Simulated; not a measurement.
What does this script print? It uses the Python package of the program (0.2.0).

The script reads `th.xyz`:
```text
1
Lattice="-2.055 2.055 2.055 2.055 -2.055 2.055 2.055 2.055 -2.055" Properties=species:S:1:pos:R:3 pbc="T T T"
Th    0.00000000    0.00000000    0.00000000
```

The script, `th_edit.py`:
```python
'''Editing single keys of the input for Th.'''

import dft as az

xtal = az.Crystal.from_extxyz('th.xyz')

model = (
    xtal.calculation()
    .functional('PBE')
    .kpoints(8)
    .pseudopotentials('paw')
    .occupations(az.OccupationsMethod.FERMI_DIRAC, width=0.1)
    .band_table()
)
typed = model.input()
rows = []
for value in [0.1, 0.3, 0.6]:
    edited = typed.set(az.key.scf.mixing.beta, value)
    rep = az.Session.from_dict(edited).plan().execute().report
    rows.append((value, rep['free_energy_ev'], rep['n_iterations'], len(rep['eigenvalues_ev'][0]) if 'eigenvalues_ev' in rep else 0))
print('          beta            F eV      iterations    bands listed')
for row in rows:
    print(f'{str(row[0]):>14s}  {row[1]:14.5f}  {row[2]:14d}  {row[3]:14d}')
print(edited.to_yaml())
```

```console
$ python th_edit.py
DeckWarning: basis.ecutwfc = 420 eV, auto-derived from the records' recommended cutoffs: set by Th (normal level)
          beta            F eV      iterations    bands listed
           0.1    -13233.52446               6              10
           0.3    -13233.52446               6              10
           0.6    -13233.52446               6              10
crystal:
  lattice:
    - [-2.055, 2.055, 2.055]
    - [2.055, -2.055, 2.055]
    - [2.055, 2.055, -2.055]
  atoms:
    - { symbol: Th, position: [0.0, 0.0, 0.0] }
kpoints:
  mp_grid:
    grid: [8, 8, 8]
hamiltonian:
  xc: pbe
  pseudopotentials:
    kind: paw
scf:
  occupations:
    method: fermi_dirac
    width: 0.1
  mixing:
    beta: 0.6
output:
  eigenvalues: true
```
(Warnings from the package without file and line, repeats left out.)

What to keep in mind:
- Total energies depend on the potentials; only differences at equal settings carry meaning. A total without «per atom» is that of the cell as typed.
- For a metal this k-point mesh is coarse: on a finer one energies can move by several to tens of meV an atom and pressures by half a GPa or more, differences at one mesh by less.
- Spin-orbit coupling, which matters for elements this heavy, is left out.
- This isn't the structure that Th takes at ambient conditions.
- Run time: 1.8 s on 1 thread of Arm Neoverse V2 (shared host), peak memory 0.32 GiB.

(Lines on the test bed's own set-up are left out of the output.)
